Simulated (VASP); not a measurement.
# MnH2O2 (Pyrochroite) (P-3m1) in VASP: further runs, part 2 of 3

VASP 6.6.1. The steps go on from the part before.

### 3 Optical spectrum, PBEsol+D4+U, collinear spin, random start

INCAR reads:

```
SYSTEM = MnH2O2
ALGO = Fast ; CSHIFT = 0.05
EDIFF = 1E-6 ; ENCUT = 520
GGA = PS ; ISIF = 2
ISMEAR = 0 ; ISPIN = 2
IVDW = 13 ; LASPH = .True.
LCHARG = .False. ; LDAU = .True.
LDAUJ = 0 0 0 ; LDAUL = 2 -1 -1
LDAUPRINT = 1 ; LDAUTYPE = 2
LDAUU = 6 0 0 ; LMAXMIX = 4
LOPTICS = .True. ; LORBIT = 11
LREAL = .False. ; LWAVE = .False.
MAGMOM = 0.6 0 0 0 0 ; NBANDS = 62
NEDOS = 1000 ; NELM = 150
PREC = Accurate ; SIGMA = 0.1
```

KPOINTS reads:

```
k-points
0
Gamma
  9 9 6
  0 0 0
```

POSCAR reads:

```
MnH2O2
1.0
    3.2500000000      0.0000000000      0.0000000000
   -1.6250000000      2.8145825623      0.0000000000
    0.0000000000      0.0000000000      4.4800000000
Mn O H
1 2 2
Cartesian
    0.0000000000      0.0000000000      0.0000000000
    1.6250000002      0.9381941873      3.4675200000
   -0.0000000002      1.8763883750      1.0124800000
    1.6250000002      0.9381941873      2.4819200000
   -0.0000000002      1.8763883750      1.9980800000
```

Potentials or basis: VASP PAW PBE potentials, release 54 (Mn_pv, O, H).

Run with:

```sh
cat potpaw_PBE.54/Mn_pv/POTCAR potpaw_PBE.54/O/POTCAR potpaw_PBE.54/H/POTCAR > POTCAR
mpirun -np 1 vasp_std > vasp.out
```

OUTCAR:

```text
SYSTEM = MnH2O2
   EDIFF = 1E-6
   ENCUT = 520
   GGA = PS
   ISIF = 2
   ISMEAR = 0
   ISPIN = 2
   IVDW = 13
   LASPH = .True.
   LORBIT = 11
   LREAL = .False.
   NELM = 150
   PREC = Accurate

 ion  position               nearest neighbor table
   1  0.000  0.000  0.000-   2 2.13   3 2.13   2 2.13   3 2.13   2 2.13   3 2.13
   2  0.667  0.333  0.774-   4 0.99   1 2.13   1 2.13   1 2.13
   3  0.333  0.667  0.226-   5 0.99   1 2.13   1 2.13   1 2.13
   4  0.667  0.333  0.554-   2 0.99
   5  0.333  0.667  0.446-   3 0.99

  LATTYP: Found a hexagonal cell.
 ALAT       =     3.2500000000
 C/A-ratio  =     1.3784615385

  Lattice vectors:

 A1 = (   3.2500000000,   0.0000000000,   0.0000000000)
 A2 = (  -1.6250000000,   2.8145825623,   0.0000000000)
 A3 = (   0.0000000000,   0.0000000000,   4.4800000000)

Analysis of symmetry for initial positions (statically):
=====================================================================
 Subroutine PRICEL returns:
 Original cell was already a primitive cell.

 Routine SETGRP: Setting up the symmetry group for a
 hexagonal supercell.

 Subroutine GETGRP returns: Found 12 space group operations
 (whereof 12 operations were pure point group operations)
 out of a pool of 24 trial point group operations.

The static configuration has the point symmetry D_3d.

Analysis of symmetry for dynamics (positions and initial velocities):
[... 1625 lines left out ...]
     E(ev)      X         Y         Z        XY        YZ        ZX
  --------------------------------------------------------------------------------------------------------------
     0.00000    -0.00000    -0.00000    -0.00000     0.00000     0.00000     0.00000
     1.30716     0.00000     0.00000     0.00000     0.00000    -0.00000     0.00000
     2.61433     0.51636     0.51636     0.27725     0.00000    -0.00000    -0.00000
     3.92149     0.57561     0.57561     0.12760     0.00000    -0.00000     0.00000
     5.22865     1.57681     1.57681     0.66108     0.00000     0.00000     0.00000
     6.53582     1.34203     1.34203     0.97431     0.00000     0.00000     0.00000
[... 92 lines left out ...]
   128.10201     0.00000     0.00000     0.00000     0.00000    -0.00000     0.00000
   129.40918     0.00000     0.00000     0.00000     0.00000    -0.00000     0.00000

  frequency dependent      REAL DIELECTRIC FUNCTION (independent particle, no local field effects) density-density
     E(ev)        X           Y           Z          XY          YZ          ZX
  --------------------------------------------------------------------------------------------------------------
     0.00000     3.44983     3.44983     3.33123    -0.00000    -0.00000    -0.00000
     1.30716     3.54881     3.54881     3.37987    -0.00000    -0.00000    -0.00000
     2.61433     3.87323     3.87323     3.58307    -0.00000    -0.00000     0.00000
     3.92149     3.76324     3.76324     3.74347    -0.00000     0.00000     0.00000
     5.22865     3.56476     3.56476     4.31576    -0.00000    -0.00000    -0.00000
     6.53582     3.12322     3.12322     4.29409     0.00000     0.00000    -0.00000
[... 92 lines left out ...]
   128.10201     0.95620     0.95620     0.95573     0.00000     0.00000    -0.00000
   129.40918     0.95719     0.95719     0.95673     0.00000     0.00000    -0.00000

  frequency dependent IMAGINARY DIELECTRIC FUNCTION (independent particle, no local field effects) current-current
     E(ev)      X         Y         Z        XY        YZ        ZX
  --------------------------------------------------------------------------------------------------------------
     0.00000     0.00000     0.00000     0.00000    -0.00000    -0.00000     0.00000
     1.30716     0.00000     0.00000     0.00000    -0.00000     0.00000     0.00000
     2.61433     0.53678     0.53678     0.28734     0.00000     0.00000     0.00000
     3.92149     0.57015     0.57015     0.12450    -0.00000    -0.00000    -0.00000
     5.22865     1.58114     1.58114     0.66422    -0.00000    -0.00000    -0.00000
     6.53582     1.33510     1.33510     0.96351    -0.00000    -0.00000     0.00000
[... 92 lines left out ...]
   128.10201     0.00000     0.00000     0.00000    -0.00000     0.00000     0.00000
   129.40918     0.00000     0.00000     0.00000    -0.00000     0.00000     0.00000

  frequency dependent      REAL DIELECTRIC FUNCTION (independent particle, no local field effects) current-current
     E(ev)        X           Y           Z          XY          YZ          ZX
  --------------------------------------------------------------------------------------------------------------
     0.00000     3.45170     3.45170     3.33222    -0.00000    -0.00000    -0.00000
     1.30716     3.55008     3.55008     3.38046    -0.00000    -0.00000    -0.00000
     2.61433     3.84504     3.84504     3.56936    -0.00000    -0.00000    -0.00000
     3.92149     3.74711     3.74711     3.74059    -0.00000    -0.00000    -0.00000
     5.22865     3.52989     3.52989     4.30020    -0.00000     0.00000     0.00000
     6.53582     3.09802     3.09802     4.27528     0.00000    -0.00000    -0.00000
[... 92 lines left out ...]
   128.10201     0.95619     0.95619     0.95573     0.00000     0.00000     0.00000
   129.40918     0.95719     0.95719     0.95673     0.00000     0.00000     0.00000

 total charge

# of ion       s       p       d       tot
------------------------------------------
    1        0.216   6.212   4.982  11.410
    2        1.552   3.571   0.000   5.123
    3        1.552   3.571   0.000   5.123
    4        0.600   0.119   0.000   0.719
    5        0.600   0.119   0.000   0.719
--------------------------------------------------
tot          4.520  13.592   4.982  23.094

 magnetization (x)

# of ion       s       p       d       tot
------------------------------------------
    1        0.026   0.029   4.618   4.672
    2        0.011   0.033   0.000   0.044
    3        0.011   0.033   0.000   0.044
    4        0.005   0.002   0.000   0.006
    5        0.005   0.002   0.000   0.006
--------------------------------------------------
tot          0.057   0.097   4.618   4.772
```

OSZICAR:

```text
N       E                     dE             d eps       ncg     rms          rms(c)
DAV:   1     0.250462636698E+03    0.25046E+03   -0.96879E+03 15440   0.466E+02
DAV:   2    -0.708485848894E+01   -0.25755E+03   -0.23541E+03 15870   0.175E+02
DAV:   3    -0.266520591332E+02   -0.19567E+02   -0.18968E+02 17972   0.503E+01
DAV:   4    -0.268136995612E+02   -0.16164E+00   -0.16150E+00 17620   0.440E+00
DAV:   5    -0.268139832058E+02   -0.28364E-03   -0.28364E-03 17580   0.184E-01    0.181E+01
RMM:   6    -0.275658288677E+02   -0.75185E+00   -0.24012E+00 22204   0.545E+00    0.242E+01
RMM:   7    -0.288644585761E+02   -0.12986E+01   -0.29855E-01 22185   0.184E+00    0.175E+01
RMM:   8    -0.304387147298E+02   -0.15743E+01   -0.10546E-01 22986   0.119E+00    0.120E+01
RMM:   9    -0.307441053222E+02   -0.30539E+00   -0.88010E-02 21807   0.105E+00    0.498E+00
RMM:  10    -0.305486718534E+02    0.19543E+00   -0.24056E-02 21406   0.549E-01    0.596E+00
RMM:  11    -0.307989644303E+02   -0.25029E+00   -0.36832E-02 23182   0.688E-01    0.574E-01
RMM:  12    -0.308028163458E+02   -0.38519E-02   -0.20908E-03 21125   0.181E-01    0.181E-01
RMM:  13    -0.308029160542E+02   -0.99708E-04   -0.14963E-04 21348   0.483E-02    0.110E-01
RMM:  14    -0.308030915549E+02   -0.17550E-03   -0.49576E-05 21727   0.251E-02    0.373E-02
RMM:  15    -0.308031035428E+02   -0.11988E-04   -0.61945E-06 21076   0.941E-03    0.175E-02
RMM:  16    -0.308031067826E+02   -0.32398E-05   -0.12017E-06 20782   0.392E-03    0.545E-03
RMM:  17    -0.308031073420E+02   -0.55939E-06   -0.16068E-07 18821   0.146E-03
   1 F= -.31216590E+02 E0= -.31216590E+02  d E =-.110993E-14  mag=     5.0000
 imaginary and real dielectric function
```

Wall time 2.2 min (1 thread of Intel Xeon 6975P-C (Granite Rapids), shared host); peak memory 0.49 GiB.

What came out:

```yaml
Free_energy: -31.2166 eV
Pressure: 7.7 GPa
Largest_force: 1.242 eV/Å
Band_gap_on_the_k_mesh: 1.66 eV, indirect (least direct gap 1.88 eV)
Net_moment: 5.00 μB per cell
Site_moments: Mn +4.67; O +0.04; H +0.01 μB
Valence_electrons_inside_the_program's_atomic_spheres: Mn 11.41; O 5.12; H 0.72
Dispersion_energy_per_atom: -0.083 eV
```

Forces on the atoms (eV/Å):
```
Mn   0.000  0.000  0.000
O    0.000  0.000 -1.242
O    0.000  0.000  1.242
H    0.000  0.000  0.235
H    0.000  0.000 -0.235
```

Dielectric function (mean over the directions given):
| energy (eV) | real part | imaginary part |
| --- | --- | --- |
| 0.26 | 3.41 | 0.00 |
| 1.18 | 3.48 | 0.00 |
| 2.22 | 3.73 | 0.17 |
| 3.27 | 3.85 | 0.03 |
| 4.31 | 4.10 | 0.66 |
| 5.36 | 3.73 | 1.23 |
| 6.41 | 3.55 | 1.62 |
| 7.45 | 3.95 | 1.67 |
| 8.50 | 3.19 | 3.58 |
| 9.54 | 2.46 | 2.63 |
| 10.59 | 2.46 | 2.64 |
| 11.63 | 1.65 | 2.64 |
| 12.68 | 1.19 | 3.00 |
| 13.73 | 1.01 | 2.50 |
| 14.77 | 0.73 | 2.23 |
| 15.82 | 0.67 | 2.08 |
| 16.86 | 0.36 | 1.64 |
| 17.91 | 0.55 | 1.61 |
| 18.95 | 0.16 | 1.20 |
| 20.00 | 0.25 | 0.98 |

Eigenvalues of the final occupation matrices:
| site | spin | trace | eigenvalues |
| --- | --- | --- | --- |
| site 1 d | 1 | 4.82 | 0.94 0.95 0.95 0.99 0.99 |
| site 1 d | 2 | 0.19 | 0.01 0.01 0.01 0.08 0.08 |

Caveat: spectra need much finer meshes, so this one isn't converged; independent-particle spectra lack excitons; the PAW data sets were made with another functional, which shifts forces and pressure a little; an odd mesh through Γ misses points on the zone boundary, where band edges often lie; a cell with one magnetic atom can't hold antiferromagnetic order, which such compounds often take.

### 4 Optical spectrum, LDA+U, collinear spin, ferromagnetic start (volume scaled by 0.92)

INCAR reads:

```
SYSTEM = MnH2O2
PREC = Accurate ; ENCUT = 520
EDIFF = 1E-7 ; ISMEAR = -5
SIGMA = 0.05 ; LREAL = .False.
LASPH = .True. ; NELM = 150
ALGO = Normal ; ISIF = 2
LWAVE = .False. ; LCHARG = .False.
ISPIN = 2 ; MAGMOM = 4 0 0 0 0
LORBIT = 11 ; LMAXMIX = 4
LDAU = .True. ; LDAUTYPE = 2
LDAUL = 2 -1 -1 ; LDAUU = 7 0 0
LDAUJ = 0 0 0 ; LDAUPRINT = 1
LOPTICS = .True. ; NBANDS = 62
NEDOS = 2000 ; CSHIFT = 0.1
```

KPOINTS reads:

```
regular mesh
0
Gamma
  9 9 6
  0 0 0
```

POSCAR reads:

```
MnH2O2
1.0
    3.1609136852      0.0000000000      0.0000000000
   -1.5804568426      2.7374315506      0.0000000000
    0.0000000000      0.0000000000      4.3571979415
Mn O H
1 2 2
Cartesian
    0.0000000000      0.0000000000      0.0000000000
    1.5804568428      0.9124771834      3.3724712067
   -0.0000000002      1.8249543672      0.9847267348
    1.5804568428      0.9124771834      2.4138876596
   -0.0000000002      1.8249543672      1.9433102819
```

Potentials or basis: VASP PAW LDA potentials, release 64 (Mn_pv, O, H).

Run with:

```sh
cat potpaw_LDA.64/Mn_pv/POTCAR potpaw_LDA.64/O/POTCAR potpaw_LDA.64/H/POTCAR > POTCAR
mpirun -np 1 vasp_std > vasp.out
```

OUTCAR:

```text
SYSTEM = MnH2O2
   PREC = Accurate
   ENCUT = 520
   EDIFF = 1E-7
   ISMEAR = -5
   LREAL = .False.
   LASPH = .True.
   NELM = 150
   ISIF = 2
   ISPIN = 2
   LORBIT = 11

 ion  position               nearest neighbor table
   1  0.000  0.000  0.000-   2 2.07   3 2.07   2 2.07   3 2.07   2 2.07   3 2.07
   2  0.667  0.333  0.774-   4 0.96   1 2.07   1 2.07   1 2.07
   3  0.333  0.667  0.226-   5 0.96   1 2.07   1 2.07   1 2.07
   4  0.667  0.333  0.554-   2 0.96
   5  0.333  0.667  0.446-   3 0.96

  LATTYP: Found a hexagonal cell.
 ALAT       =     3.1609136852
 C/A-ratio  =     1.3784615385

[... 1858 lines left out ...]
     6.66339     1.79287     1.79287     1.23595     0.00000     0.00000     0.00000
[... 92 lines left out ...]
   130.60242     0.00001     0.00001     0.00001    -0.00000     0.00000    -0.00000
   131.93510     0.00001     0.00001     0.00001    -0.00000     0.00000    -0.00000

  frequency dependent      REAL DIELECTRIC FUNCTION (independent particle, no local field effects) current-current
     E(ev)        X           Y           Z          XY          YZ          ZX
  --------------------------------------------------------------------------------------------------------------
     0.00000     3.43536     3.43536     3.35322     0.00000     0.00000     0.00000
     1.33268     3.51137     3.51137     3.39821     0.00000     0.00000     0.00000
     2.66536     3.85548     3.85548     3.57329     0.00000     0.00000     0.00000
     3.99803     3.89328     3.89328     3.77120     0.00000     0.00000     0.00000
     5.33071     4.10616     4.10616     4.06818     0.00000     0.00000     0.00000
     6.66339     3.37401     3.37401     4.20195    -0.00000    -0.00000    -0.00000
[... 92 lines left out ...]
   130.60242     0.95358     0.95358     0.95311    -0.00000     0.00000    -0.00000
   131.93510     0.95463     0.95463     0.95417    -0.00000     0.00000    -0.00000

 total charge

# of ion       s       p       d       tot
------------------------------------------
    1        0.241   6.253   5.042  11.535
    2        1.550   3.616   0.000   5.166
    3        1.550   3.616   0.000   5.166
    4        0.624   0.143   0.000   0.767
    5        0.624   0.143   0.000   0.767
--------------------------------------------------
tot          4.589  13.771   5.042  23.402

 magnetization (x)

# of ion       s       p       d       tot
------------------------------------------
    1        0.022   0.024   4.609   4.655
    2        0.012   0.044   0.000   0.055
    3        0.012   0.044   0.000   0.055
    4        0.005   0.002   0.000   0.007
    5        0.005   0.002   0.000   0.007
--------------------------------------------------
tot          0.054   0.116   4.609   4.780
```

OSZICAR:

```text
N       E                     dE             d eps       ncg     rms          rms(c)
DAV:   1     0.250734468271E+03    0.25073E+03   -0.95349E+03 15464   0.480E+02
DAV:   2    -0.120181529760E+02   -0.26275E+03   -0.23796E+03 15874   0.179E+02
DAV:   3    -0.320866865317E+02   -0.20069E+02   -0.19565E+02 18012   0.518E+01
DAV:   4    -0.322385737965E+02   -0.15189E+00   -0.15179E+00 17652   0.432E+00
DAV:   5    -0.322388037727E+02   -0.22998E-03   -0.22997E-03 17438   0.169E-01    0.213E+01
DAV:   6    -0.308530674187E+02    0.13857E+01   -0.17743E+00 17592   0.140E+01    0.204E+01
DAV:   7    -0.314949876250E+02   -0.64192E+00   -0.65114E-01 16504   0.558E+00    0.118E+01
DAV:   8    -0.315019919706E+02   -0.70043E-02   -0.80582E-02 16790   0.141E+00    0.788E+00
DAV:   9    -0.315161834431E+02   -0.14191E-01   -0.26275E-02 17176   0.739E-01    0.146E+00
DAV:  10    -0.315295357418E+02   -0.13352E-01   -0.88834E-03 17028   0.343E-01    0.166E-01
DAV:  11    -0.315313676327E+02   -0.18319E-02   -0.54087E-04 16628   0.128E-01    0.894E-02
DAV:  12    -0.315314342827E+02   -0.66650E-04   -0.66630E-05 17570   0.395E-02    0.364E-02
DAV:  13    -0.315314369238E+02   -0.26410E-05   -0.68923E-06 17374   0.106E-02    0.119E-02
DAV:  14    -0.315314373320E+02   -0.40825E-06   -0.58870E-07 17390   0.502E-03    0.298E-03
DAV:  15    -0.315314374150E+02   -0.83017E-07   -0.55019E-08 16126   0.113E-03
   1 F= -.31531437E+02 E0= -.31531437E+02  d E =0.000000E+00  mag=     5.0000
 imaginary and real dielectric function
```

Run time: 94 s. Hardware: 1 thread of Intel Xeon 6975P-C (Granite Rapids), shared host; peak memory 0.45 GiB.

What came out:

- Free energy: -31.5314 eV
- Pressure: 20.5 GPa
- Largest force: 1.220 eV/Å
- Band gap on the k mesh: 1.91 eV, indirect (least direct gap 2.16 eV)
- Net moment: 5.00 μB per cell
- Site moments: Mn +4.66; O +0.06; H +0.01 μB
- Valence electrons inside the program's atomic spheres: Mn 11.54; O 5.17; H 0.77

Forces on the atoms (eV/Å):
```
Mn   0.000  0.000  0.000
O    0.000  0.000 -0.453
O    0.000  0.000  0.453
H    0.000  0.000 -1.220
H    0.000  0.000  1.220
```

Levels at points of the mesh, in eV from the valence-band top:
Spin up:
| k point | band 14 | band 15 | band 16 | band 17 | band 18 | band 19 |
| --- | --- | --- | --- | --- | --- | --- |
| (0.00, 0.00, 0.00) | -2.70 | -0.25 | -0.25 | 1.91 | 5.14 | 11.29 |
| (0.00, 0.00, 0.50) | -2.96 | 0.00 | 0.00 | 3.70 | 6.20 | 10.08 |
Spin down:
| k point | band 7 | band 8 | band 9 | band 10 | band 11 | band 12 | band 13 | band 14 | band 15 | band 16 |
| --- | --- | --- | --- | --- | --- | --- | --- | --- | --- | --- |
| (0.00, 0.00, 0.00) | -5.45 | -3.92 | -3.92 | -2.49 | -2.49 | 2.24 | 5.65 | 5.87 | 5.87 | 5.95 |
| (0.00, 0.00, 0.50) | -7.16 | -3.72 | -3.72 | -2.75 | -2.75 | 4.06 | 4.92 | 5.74 | 5.74 | 7.58 |

Dielectric function (mean over the directions given):
| energy (eV) | real part | imaginary part |
| --- | --- | --- |
| 0.27 | 3.43 | 0.00 |
| 0.93 | 3.46 | 0.01 |
| 1.60 | 3.53 | 0.01 |
| 2.27 | 3.67 | 0.04 |
| 2.93 | 3.84 | 0.21 |
| 3.66 | 3.95 | 0.47 |
| 4.33 | 3.93 | 0.60 |
| 5.00 | 4.19 | 0.84 |
| 5.66 | 4.12 | 1.29 |
| 6.33 | 3.83 | 1.60 |
| 7.06 | 3.77 | 1.51 |
| 7.73 | 4.08 | 1.86 |
| 8.40 | 4.04 | 2.54 |
| 9.06 | 3.14 | 3.40 |
| 9.73 | 2.51 | 2.56 |
| 10.46 | 2.37 | 2.61 |
| 11.13 | 2.57 | 2.66 |
| 11.79 | 1.77 | 3.10 |
| 12.46 | 1.71 | 2.77 |
| 13.13 | 1.46 | 2.81 |
| 13.86 | 0.88 | 2.50 |
| 14.53 | 1.10 | 2.56 |
| 15.19 | 0.73 | 2.34 |
| 15.86 | 0.60 | 2.01 |
| 16.53 | 0.67 | 2.08 |
| 17.26 | 0.47 | 1.87 |
| 17.92 | 0.39 | 1.50 |
| 18.59 | 0.60 | 1.65 |
| 19.26 | 0.21 | 1.66 |
| 19.99 | 0.20 | 1.29 |

Eigenvalues of the final occupation matrices:
| site | spin | trace | eigenvalues |
| --- | --- | --- | --- |
| site 1 d | 1 | 4.84 | 0.94 0.95 0.95 1.00 1.00 |
| site 1 d | 2 | 0.22 | 0.01 0.02 0.02 0.09 0.09 |

Caveat: spectra need much finer meshes, so this one isn't converged; independent-particle spectra lack excitons; an odd mesh through Γ misses points on the zone boundary, where band edges often lie; a cell with one magnetic atom can't hold antiferromagnetic order, which such compounds often take.

(Part 2 of 3 ends here.)
